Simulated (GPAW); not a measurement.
# NiO2 (C2/m) in GPAW: equation of state

Aim: energy against volume of NiO2 in PBEsol, for its equilibrium volume and stiffness.

Everything below comes from runs of GPAW 26.7.0. Logs are shortened: lines on timing, memory, paths and dates and some standing lists are left out, and cuts for length are marked. The log counts tension as positive stress, the text compression.

### Step 1. The structure

The structure is monoclinic, space group C2/m (No. 12). The conventional cell has a = 4.875 Å, b = 2.814 Å, c = 4.802 Å, α = 90.00°, β = 109.55°, γ = 90.00°. Around Ni (site symmetry 2/m) lie 6 O at 1.92 to 1.95 Å. O (site symmetry m) has 3 Ni at 1.92 to 1.95 Å as nearest neighbours.

### Step 2. Equation of state, PBEsol, collinear spin, ferromagnetic start

The input, run.py:

```python
from ase import Atoms
from ase.eos import EquationOfState
from ase.io import Trajectory
from ase.units import GPa
from ase.parallel import parprint
from gpaw import GPAW, PW, setup_paths

setup_paths.insert(0, '.')

atoms = Atoms(['Ni', 'O', 'O'],
              cell=[[2.4377, -1.40705, 0.0],
                    [2.4377, 1.40705, 0.0],
                    [-1.6073222799, 0.0, 4.5253057372]],
              scaled_positions=[[0.0, 0.0, 0.0],
                                [0.262, 0.262, 0.769],
                                [0.738, 0.738, 0.231]],
              pbc=True)
atoms.set_initial_magnetic_moments([1.0, 0.0, 0.0])

traj = Trajectory('eos.traj', 'w')
volumes, energies = [], []
for x in [0.94, 0.96, 0.98, 1.0, 1.02, 1.04, 1.06]:
    a = atoms.copy()
    a.set_cell(atoms.cell * x**(1 / 3), scale_atoms=True)
    calc = GPAW(mode=PW(800),
                xc='PBEsol',
                kpts={'size': (11, 11, 6), 'gamma': True},
                occupations={'name': 'fermi-dirac', 'width': 0.05},
                nbands=26,
                convergence={'density': 1e-05, 'energy': 1e-05},
                maxiter=150,
                txt=f'eos-{x:.2f}.txt')
    a.calc = calc
    energies.append(a.get_potential_energy(force_consistent=True))
    volumes.append(a.get_volume())
    p = -a.get_stress()[:3].mean() / GPa
    calc.write(f'eos-{x:.2f}.gpw')
    traj.write(a)
    parprint(f'{x:.2f} {volumes[-1]:10.4f} A^3 {energies[-1]:14.6f} eV {p:9.3f} GPa', flush=True)

v0, e0, B = EquationOfState(volumes, energies, eos='birchmurnaghan').fit()
parprint(f'V0 = {v0:.4f} A^3, E0 = {e0:.6f} eV, B0 = {B / GPa:.2f} GPa')
```

Potentials or basis: PAW data sets generated in the run's folder for this functional, pw.

Started as:

```console
> gpaw-setup -f PBEsol Ni O
> OMP_NUM_THREADS=1 mpirun -n 4 gpaw python run.py
```

The log of the run:

```text
__  _  _
 | _ |_)|_||  |
 |__||  | ||/\| - 26.7.0

Input parameters:
  mode=PW(ecut=800.0),
  convergence={'density': 1e-05, 'energy': 1e-05},
  kpts=MonkhorstPack(size=(11, 11, 6), gamma=True),
  maxiter=150,
  nbands=26,
  occupations=Occupations(name='fermi-dirac', width=0.05),
  xc=XC(name='PBEsol')

Diagonalizing LCAO Hamiltonian
Converting LCAO to pw mode

       O

               O

       Ni

Atoms  # Å, Bohr magnetons
|   | symbol |        x |         y |        z |    initial magnetic moments |
|---|--------|----------|-----------|----------|-----------------------------|
| 0 |     Ni | 0.000000 |  0.000000 | 0.000000 | ( 0.0000,  0.0000,  1.0000) |
| 1 |      O | 0.040765 | -0.000000 | 3.432928 | ( 0.0000,  0.0000,  0.0000) |
| 2 |      O | 3.183144 | -0.000000 | 1.031218 | ( 0.0000,  0.0000,  0.0000) |

Unit cell  # Å
| periodic |         x |         y |        z |  lengths |     angles |
|----------|-----------|-----------|----------|----------|------------|
|      yes |  2.404754 | -1.388033 | 0.000000 | 2.776595 | 106.850594 |
|      yes |  2.404754 |  1.388033 | 0.000000 | 2.776595 | 106.850594 |
|      yes | -1.585599 |  0.000000 | 4.464145 | 4.737375 |  59.987422 |

Number of symmetries: 4
Symmetry operations  # r_c * U_cc + t_c -> r_c
|   | kind |            matrix            |
|---|------|------------------------------|
| 0 |  E   |  1, 0, 0,  0, 1, 0,  0, 0, 1 |
| 1 |  σ   |  0, 1, 0,  1, 0, 0,  0, 0, 1 |
| 2 |  C2  |  0,-1, 0, -1, 0, 0,  0, 0,-1 |
| 3 |  i   | -1, 0, 0,  0,-1, 0,  0, 0,-1 |

BZ-sampling:
  Number of BZ points: 726
  Number of IBZ points: 204

  Monkhorst-Pack size: [11, 11, 6]
  Monkhorst-Pack shift: [0.0, 0.0, 0.08333333333333333]

K-points  # in reciprocal-cell coordinates
|     |                                coordinates |     weight |
|-----|--------------------------------------------|------------|
|   0 | (  0.00000000,   0.00000000,   0.00000000) | 0.00137741 |
|   1 | (  0.00000000,   0.00000000,   0.16666667) | 0.00275482 |
|   2 | (  0.00000000,   0.00000000,   0.33333333) | 0.00275482 |
|   3 | (  0.00000000,   0.00000000,   0.50000000) | 0.00137741 |
|   4 | (  0.09090909,  -0.09090909,   0.00000000) | 0.00275482 |
|   5 | (  0.09090909,  -0.09090909,   0.16666667) | 0.00550964 |
|   6 | (  0.09090909,  -0.09090909,   0.33333333) | 0.00550964 |
|   7 | (  0.09090909,  -0.09090909,   0.50000000) | 0.00275482 |
|   8 | (  0.09090909,   0.00000000,  -0.33333333) | 0.00550964 |
|   9 | (  0.09090909,   0.00000000,  -0.16666667) | 0.00550964 |
| ... |                                            |            |
| 203 | (  0.45454545,   0.45454545,   0.50000000) | 0.00275482 |

Plane wave coefficients: 1551
Cutoff: 800.0 eV

Spin-components: 2 (collinear spins)
Bands:           26
Projectors:      16
Spin-degeneracy: 1
Datatype:        complex128

Parallelization:
  kpt:    4
  domain: 1
  band:   1

Density:
  Valence electrons: 28.0
  Components: 2
  Grid points: [20 20 32]
  Charge: 0.0  # |e|

Potential:
  Grid points: [20 20 32]

species:
  Ni:
    name:    Nickel
    Z:       28.0
    valence: 16
    core:    12
    charge:  0.0  # [|e|]
    compensation charges:
      type: gauss
      rc: 0.36  # [Å]
      lmax: 2
    cutoffs:
      filter: 2.14  # [Å]
      core: 1.98  # [Å]
    projectors
    | kind |    occ | energy [eV] | rcut [Å] |
    |------|--------|-------------|----------|
    |   4s |  2.000 |      -5.661 |    1.164 |
    |   3p |  6.000 |     -71.261 |    1.207 |
    |   4p |  0.000 |      -1.193 |    1.207 |
    |   3d |  8.000 |      -8.901 |    1.138 |
    |    s |        |      21.550 |    1.164 |
    |    d |        |      18.310 |    1.138 |

    Using partial waves for Ni as LCAO basis

  O:
    name:    Oxygen
    Z:       8.0
    valence: 6
    core:    2
    charge:  0.0  # [|e|]
    compensation charges:
      type: gauss
      rc: 0.21  # [Å]
      lmax: 2
    cutoffs:
      filter: 1.17  # [Å]
      core: 0.83  # [Å]
    projectors
    | kind |    occ | energy [eV] | rcut [Å] |
    |------|--------|-------------|----------|
    |   2s |  2.000 |     -23.808 |    0.688 |
    |   2p |  4.000 |      -8.972 |    0.598 |
    |    s |        |       3.404 |    0.688 |
    |    p |        |      18.239 |    0.598 |
    |    d |        |       0.000 |    0.619 |

    Using partial waves for O as LCAO basis

Reference energy: -45400.522703  # eV

eigensolver:
  PPCG
  Converge bands: occupied
  niter=2

density mixing:
  MSR1-Mixer
  Pratt-step length: 0.05
  Maximum mixing coefficient: 0.75
  Old densities: 10
  SVD Regularization: 0.005
  Good broyden scale: 1.0
  Trust region scale: 1.0
  Backstep threshold: 4.0
  History deletion threshold: 6.0
  Fourier metric: weight=20.0, sigma=0.015

occupation numbers:
  Fermi-Dirac:
    width: 0.0500  # eV

poisson solver:
  ecut: 6400.0  # eV

xc functional:
  name: PBEsol with 2 nearest neighbor stencil

convergence criteria:
- Maximum integral of absolute [dens]ity change: 1e-05 electrons / valence electron
- Maximum [total energy] change in last 3 cyles: 1e-05 eV / valence electron
- Maximum integral of absolute [eigenst]ate change: 4e-08 eV^2 / valence electron
maximum number of iterations: 150

SCF iterations
|iter     | |      energy | eigst |  dens |  magmom |
|---------|-|-------------|-------|-------|---------|
|iter:   1| |  -21.785214 | +0.24 |       |  +1.0002|
|iter:   2| |  -21.084612 | -2.08 | -0.92 |  +0.9503|
|iter:   3| |  -20.704941 | -2.54 | -1.03 |  +0.7280|
|iter:   4| |  -20.730163 | -2.81 | -1.28 |  +0.3924|
|iter:   5| |  -20.738411 | -3.15 | -1.51 |  +0.1112|
|iter:   6| |  -20.744400 | -3.71 | -1.93 |  -0.0258|
|iter:   7| |  -20.745641 | -5.14 | -2.40 |  -0.0159|
|iter:   8| |  -20.746232 | -5.35 | -2.70 |  -0.0020|
|iter:   9| |  -20.746245 | -6.34 | -3.29 |  +0.0002|
|iter:  10| |  -20.746247c| -7.27 | -3.81 |  +0.0003|
|iter:  11| |  -20.746247c| -7.70c| -4.45 |  +0.0001|
|iter:  12| |  -20.746247c| -8.08c| -4.94 |  +0.0000|
|iter:  13| |  -20.746247c| -8.95c| -5.46c|  -0.0000|

Converged in 13 steps
Energy contributions relative to reference atoms: (reference = -45400.522703)

Energy contributions:
  Kinetic:          11.982804
  Coulomb:         -13.675089
  Zero:              0.453077
  External:          0.000000
  Xc:              -19.507031
  Entropy:          -0.000013
  Spinorbit:         0.000000
  ----------------------------
  Free energy:     -20.746253
  Extrapolated:    -20.746247

dipole moment: (-6.780175, -0.000000, -9.388505)  # |e|*Ang

Total magnetic moment: (0.000000, 0.000000, -0.000003)

Local magnetic moments
|        x |        y |         z |
|----------|----------|-----------|
| 0.000000 | 0.000000 | -0.000002 |  # Ni   0
| 0.000000 | 0.000000 |  0.000001 |  # O    1
| 0.000000 | 0.000000 |  0.000001 |  # O    2

Fermi level: 4.044
Eigenvalues  # (at kpt = [0.000, 0.000, 0.000])
| band index |      eig [eV] | occ [0-1] |      eig [eV] | occ [0-1] |
|------------|---------------|-----------|---------------|-----------|
|          0 |       -60.751 |     1.000 |       -60.751 |     1.000 |
|        ... |               |           |               |           |
|          6 |        -1.408 |     1.000 |        -1.408 |     1.000 |
|          7 |        -1.326 |     1.000 |        -1.326 |     1.000 |
|          8 |         1.571 |     1.000 |         1.571 |     1.000 |
|          9 |         1.615 |     1.000 |         1.615 |     1.000 |
|         10 |         2.690 |     1.000 |         2.690 |     1.000 |
|         11 |         2.758 |     1.000 |         2.758 |     1.000 |
[... 8 lines left out ...]
|         20 |        23.276 |     0.000 |        23.276 |     0.000 |
|         21 |        27.141 |     0.000 |        27.141 |     0.000 |
|        ... |               |           |               |           |
|         25 |        30.460 |     0.000 |        30.460 |     0.000 |

Gap: 0.735 eV
Transition (v -> c):
  (s=0, k=47, n=13, [0.18, 0.18, 0.50]) -> (s=1, k=87, n=14, [0.27, 0.27, 0.50])
Direct/indirect transitions are different
Direct gap: 0.896 eV
Transition at: (s=0->1, k=87, n=13, [0.27, 0.27, 0.50])

Stress tensor  # eV/Ang^3
|         x |        y |         z |
|-----------|----------|-----------|
|  0.034208 | 0.000000 | -0.016669 |
|  0.000000 | 0.021694 |  0.000000 |
| -0.016669 | 0.000000 |  0.084686 |

# Writing to eos-0.96.gpw (mode='')
```

Wall time 7.6 min (4 MPI ranks of Arm Neoverse V2, shared host); peak memory 0.62 GiB.

Results:

| Quantity | Value |
| --- | --- |
| Equilibrium volume | 9.57 Å³/atom (rough: see the caveat) |
| Bulk modulus at fixed shape and positions | 216 GPa (rough) |

Energy against volume, from the lowest point:
```csv
volume (Å³/atom),energy (meV/atom)
9.727,0.00
9.934,6.97
10.141,18.81
10.348,35.04
10.555,55.15
10.762,78.73
10.969,105.34
```

Caveat: the minimum lies near or beyond the end of the volumes run; the stock nickel data set gives pressures a few GPa off other programs; the cell was scaled at fixed shape and fractional positions, which overstates the stiffness of a crystal with free parameters, most of all of layers and chains.
